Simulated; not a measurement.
MgSi:

```
Si Mg
1.0
     4.44475    0.00000    0.00000
     0.00000    3.61767    0.00000
    -1.83150    0.00000    4.79113
Si Mg
2 2
Direct
  0.87654 0.75000 0.84686
  0.12346 0.25000 0.15314
  0.34058 0.25000 0.71652
  0.65942 0.75000 0.28348
```

The cell comes from a database or a generator and needn't be the stable form of this composition.

A run of the program on this cell left the log below. Logs are shortened: lines on timing, memory, paths and dates and some standing lists are left out, and cuts for length are marked.

```text
Warning: RAYON_NUM_THREADS=2 ignored (pool sized by the plan → 2); use --threads N
Si: projections on atomic orbitals take those of the free atom 1s2 2s2 2p6 3s2 3p2, of charge +0.00 (hamiltonian.pseudopotentials.projection_atoms)
Mg: projections on atomic orbitals take those of the free atom 1s2 2s2 2p6 3s2, of charge +0.00 (hamiltonian.pseudopotentials.projection_atoms)
LAPW: plane waves up to 7.402 Å⁻¹, error target 1.0e-3 eV per atom; small_component_spin mean_spin; Mg in spheres of 1.256 Å, 10 of its electrons in bands, Dirac shells []; Si in spheres of 1.195 Å, 12 of its electrons in bands, Dirac shells [] (how accurate: hamiltonian.pseudopotentials.lapw.basis_error, Limitations)
Engine: dft, x86_64-unknown-linux-gnu
Pseudopotentials: kind: all_electron
Pseudopotential: Si, LAPW, valence charge 12, lapw/all_electron/scalar/gaussian/Si, Koelling and Harmon's equation, gaussian nucleus
Pseudopotential: Mg, LAPW, valence charge 10, lapw/all_electron/scalar/gaussian/Mg, Koelling and Harmon's equation, gaussian nucleus
Functional definition: PBEsol
  exchange = pbesol_x
  correlation = pbesol_c
Crystal: 4 atoms, lattice volume = 77.040 Å³
Basis set: ecut = 208.73614392684672 eV, 533 PW (Γ), exchange–correlation at level 2
Bands: 27, of which v1, the nominal top of the filled ones, is band 22 counted from 1 (21 counted from 0)
Symmetry: 4 space group operations
Space group: P21/m (ITA 11), of the structure as read, at distance tolerance 4.3e-5 Å
k-points: 88 of 294
Non-local potential: Si, projectors of the file, none
Non-local potential: Mg, projectors of the file, none
Initial density: superposition of atomic densities (chi_scale 0.1, normalization cell, long waves kept (reshape's long-wave potential 0.01 eV rms))
Initial wavefunctions: plane waves of lowest kinetic energy (no species holds an atomic orbital)
Functional: x = pbesol(κ = 0.804, μ = 0.12345679012345678), c = pbesol(β = 0.046)
iter 1 solved again at ethr=4.21e-3 eV; its pass at ethr=1.00e-1 eV (dr2=1.85e0 eV) is discarded
SCF iter   1: F=—  HF=-26635.981086 eV  |F-HF|=—  |Δ(HF+E_count)|=         —  Δρ=3.03e-2  dr2=1.85e0  ethr=4.21e-3  ⟨swp⟩=2.0  Hψ=16172  notcnv=0
preconditioner: auto → Kerker (q_TF=auto, 2.485 Å⁻¹)  [metal: Δε(μ)=0.041 eV  Ē_g=7.630 eV  σ=0.050 eV  W_gap=0.20  n_scr=22 (ndim 8)  ℏωp=14.7 eV  f_vac=0.000  D(μ)=0.97/eV (n_scr^D=2)]
[... 15 lines left out ...]
E sigma→0 (E₀):  -26635.389580 eV
Entropy (-TS):   -0.009816 eV (-2.454 meV/atom)
Fermi energy:    7.547476 eV
--- Per-component energies (eV) ---
  E_band       = -2151.246127
  E_kinetic    = 26685.842332
  E_xc         = -1978.070410
  E_electrostatic = -51343.156594  (all electrons and nuclei)
  E_smearing   = -0.009816  (= −TS)
  E_closure    = 0.000000  (closes the sum)
  E_atoms      = -26620.284126  (free atoms, spherical and without spin; not in F)
  Σ components = -26635.394488   (vs F -26635.394488, Δ=0.00e0)
  Basis errors (estimates in eV, not in F): energy 4.5e-4 per atom: plane waves 4.1e-4 (2.3e-4 summed), levels above the bands 1.0e-35, relativity 2.7e-9, radial functions 4.5e-5, core shells 1.9e-12; eigenvalues (radial functions only) 3.4e-6; not estimated: angular momenta, meshes, grids; target (lapw.basis_error) 1.0e-3; muffin-tin radii Mg 1.256 Å, Si 1.195 Å
--- Forces (eV/Å), atoms counted from 1 ---
  atom   1  Si     0.08110050     0.00000000     0.03402245
  atom   2  Si    -0.08110050    -0.00000000    -0.03402245
  atom   3  Mg    -0.06907881     0.00000000     0.02232809
  atom   4  Mg     0.06907881     0.00000000    -0.02232809
  max |Σ_I F_I| component: 0.00e0 eV/Å
--- Stress (GPa, compression-positive) ---
       -0.876080       0.000000      -0.768683
        0.000000      -1.686295      -0.000000
       -0.768683      -0.000000      -0.974089
  P = ⅓ Tr σ = -1.1788 GPa (-11.788 kbar)
--- Band table (eV; the first three rows and the last of 88) ---
  k-point 0: bands = ["-126.0053", "-126.0022", "-82.2953", "-82.2836", "-82.2818", "-82.2767", "-82.2695", "-82.2690", "-68.3277", "-68.3266", "-35.2874", "-35.2849", "-35.2764", "-35.2714", "-35.2692", "-35.2583", "-3.5823", "2.4489", "3.6226", "4.8702", "6.1616", "6.4117", "8.2027", "8.9470", "9.2850", "12.2184", "13.8469"]
  k-point 1: bands = ["-126.0053", "-126.0022", "-82.2953", "-82.2836", "-82.2818", "-82.2767", "-82.2695", "-82.2690", "-68.3276", "-68.3267", "-35.2877", "-35.2846", "-35.2760", "-35.2717", "-35.2687", "-35.2589", "-3.4824", "1.4749", "4.4766", "4.9798", "6.2221", "6.4052", "8.3321", "9.0506", "10.0810", "11.4965", "12.8225"]
  k-point 2: bands = ["-126.0053", "-126.0022", "-82.2953", "-82.2836", "-82.2818", "-82.2767", "-82.2695", "-82.2690", "-68.3274", "-68.3269", "-35.2882", "-35.2842", "-35.2752", "-35.2726", "-35.2673", "-35.2603", "-3.2462", "0.4332", "4.3314", "6.0653", "6.3562", "6.5272", "9.2265", "9.3785", "10.6599", "11.3607", "11.6557"]
  k-point 87: bands = ["-126.0041", "-126.0034", "-82.2929", "-82.2909", "-82.2771", "-82.2766", "-82.2694", "-82.2692", "-68.3271", "-68.3269", "-35.2865", "-35.2864", "-35.2778", "-35.2772", "-35.2639", "-35.2621", "-1.0048", "0.3864", "3.1625", "4.4095", "4.4901", "5.5758", "7.9519", "8.3610", "9.2125", "9.7897", "13.7440"]
--- Löwdin populations: 4 sites ---
  site symbol       q [e]
     0     Si     15.0847
     1     Si     15.0847
     2     Mg     10.6938
     3     Mg     10.6938
  spilling = 0.008519 (of n_electrons = 52.000000)
```

Q: Write the input and the command behind it.

A: Single point with PBEsol, no spin polarisation. The files as run (others can give the same):

input.yaml
```yaml
crystal:
  lattice:
    - [4.44475, 0.0, 0.0]
    - [0.0, 3.617669, 0.0]
    - [-1.831498, 0.0, 4.791127]
  atoms:
    - { symbol: Si, position: [0.876538, 0.75, 0.846856] }
    - { symbol: Si, position: [0.123462, 0.25, 0.153144] }
    - { symbol: Mg, position: [0.340578, 0.25, 0.716522] }
    - { symbol: Mg, position: [0.659422, 0.75, 0.283478] }
kpoints:
  mp_grid: { grid: [7, 7, 6] }
scf:
  occupations: { method: fermi_dirac, width: 0.05 }
hamiltonian:
  xc: pbesol
  pseudopotentials: { kind: all_electron, lapw: { basis_error: 0.001 } }
output:
  forces: true
  stress: true
  eigenvalues: true
  populations: true
```

Potentials or basis: all-electron LAPW, scalar-relativistic.
Launch:
```sh
$ dft run input.yaml --threads 2 --pin off --max-ram 8192MiB --backend cpu --events-out ev --progress --plain --runs-dir out
```

Run time: the PBEsol single point behind this (4 atoms in its input) needed 16 s (wall time) on 2 threads of AMD EPYC 7R43 (Zen 3), with a peak memory of 0.5 GiB. The host was shared with other jobs. The program was a development build.
